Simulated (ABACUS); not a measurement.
Crystal: TiRh.

```xyz
2
Lattice="3.1152 0.0000 0.0000 0.0000 3.1152 0.0000 0.0000 0.0000 3.1152" Properties=species:S:1:pos:R:3 pbc="T T T"
Rh    0.0000    0.0000    0.0000
Ti    1.5576    1.5576    1.5576
```

The cell comes from a database or a generator and needn't be the stable form of this composition.

* Program: ABACUS 3.10.1
* Task: single point
* Functional: PBE
* Potentials or basis: PseudoDojo NC SR 0.4.1 PBE standard
* Cutoff: 1211 eV
* Density cutoff: 4844 eV
* Basis: plane waves
* k mesh: 9 × 9 × 9
* Occupations: fermi-dirac, width 0.05 eV
* Spin: no spin polarisation

On this cell: pressure -0.7 GPa; largest force zero by symmetry; band gap on the k mesh none (metal or under the smearing width).

The same run follows on a disturbed copy (atoms moved at random, drawn with an rms of 0.05 Å):

```
Rh Ti
1.0
     3.11520    0.00000    0.00000
     0.00000    3.11520    0.00000
     0.00000    0.00000    3.11520
Rh Ti
1 1
Direct
  0.99062 0.00905 0.01545
  0.50750 0.49738 0.48607
```

Task: What changes?

Result: The energy (extrapolated to zero smearing) moves by +12.3 meV/atom; pressure 0.0 GPa; largest force 0.442 eV/Å; band gap on the k mesh none (metal or under the smearing width).

Forces on the atoms (eV/Å):
```
Rh   0.210 -0.145 -0.362
Ti  -0.210  0.145  0.362
```

Stress tensor (GPa, compression positive):
```
 0.08 -0.07 -0.16
-0.07  0.21  0.11
-0.16  0.11 -0.43
```

Run times: of two timed runs behind this (PBE single point; inputs of 2 atoms), the shorter needed 8.4 s of wall time and the longer 54 s, on 4 MPI ranks of AMD EPYC 7R43 (Zen 3). Launch command: `OMP_NUM_THREADS=1 mpirun -np 4 abacus > log`. The hosts were shared with other jobs.
